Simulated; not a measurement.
## TiGa$_{3}$: do energies and stresses tell the same story?

All numbers below come from an electronic-structure code, DFT PBE, scalar-relativistic, plane waves, PAW.

Settings: cutoff 420 eV, Γ-centred mesh 16×16×16 on the computed 4-atom cell, Gaussian smearing of 0.10 eV; no spin polarisation.

Relaxed cell: I4/mmm, a = 3.801 Å, b = 3.801 Å, c = 8.822 Å, α = 90.00°, β = 90.00°, γ = 90.00°, 4 atoms in the primitive cell. Whether it is the stable form of this composition wasn't checked.

Energies at zero smearing and pressures from the stress tensor, at volumes with shape and atoms relaxed:
| V (Å³/atom) | E − E(first) (meV/atom) | P (GPa) |
| --- | --- | --- |
| 14.023 | 0.00 | 17.01 |
| 14.501 | -42.47 | 11.62 |
| 14.980 | -70.15 | 7.07 |
| 15.458 | -85.35 | 3.23 |
| 15.936 | -90.01 | 0.00 |
| 16.414 | -85.78 | -2.73 |
| 16.892 | -74.06 | -5.03 |
| 17.529 | -48.83 | -7.53 |

**Question.** Check P = −dE/dV between neighbouring volumes, and get the bulk modulus from the pressures alone.

**Answer.** With 1 eV/Å³ = 160.2 GPa:
| middle V (Å³/atom) | −ΔE/ΔV (GPa) | mean P (GPa) |
| --- | --- | --- |
| 14.262 | 14.233 | 14.316 |
| 14.740 | 9.276 | 9.346 |
| 15.219 | 5.093 | 5.152 |
| 15.697 | 1.563 | 1.615 |
| 16.175 | -1.417 | -1.367 |
| 16.653 | -3.927 | -3.883 |
| 17.211 | -6.341 | -6.280 |

The two differ by 0.08 GPa at most. The mean of two end pressures misses the average over a step by about ΔV² P″/12, up to 0.08 GPa here; with that taken off 0.01 GPa remains. Around V = 15.936 Å³/atom, the two neighbours give B = −V ΔP/ΔV = 15.936 × 5.96 / 0.956 = 99.4 GPa, against B0 = 98.9 GPa from the Birch–Murnaghan fit of the energies.

Cost: 9 runs of about 21 core-minutes in all, on Arm Neoverse V1 (shared hosts).